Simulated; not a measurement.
**Two structures of Cu₃Sn under several functionals**

Plane-wave DFT with scalar-relativistic PAW potentials (420 eV, r2SCAN 500 eV). Each structure was relaxed within its symmetry at each level.
A. Fm-3m, 4 atoms in the computed cell, a = 5.980 Å; sites (symmetry × multiplicity) Cu -43m × 8 + m-3m × 4, Sn m-3m × 4
B. Pmmn, 8 atoms in the computed cell, a = 4.175 Å, b = 5.384 Å, c = 4.757 Å; sites (symmetry × multiplicity) Cu m.. × 4 + mm2 × 2, Sn mm2 × 2
(cells at LDA)

Task: Does the choice of functional change which is lower?

Result:
| level | E(B) − E(A) (meV/atom) | V(A) (Å³/atom) | V(B) (Å³/atom) |
| --- | --- | --- | --- |
| LDA | -67 | 13.37 | 13.36 |
| PBEsol | -63 | 13.85 | 13.84 |
| r2SCAN | -55 | 14.06 | 14.03 |

No: at every level B is lower; the difference varies by 12 meV/atom between levels.

Time and hardware: 6 timed runs behind this (inputs of 4 to 8 atoms) took 30 s to 10 min of wall time each (median 68 s), on 1 to 4 threads of various AMD EPYC, Arm Neoverse and Intel Xeon processors. The hosts were shared, and the program was a development build.
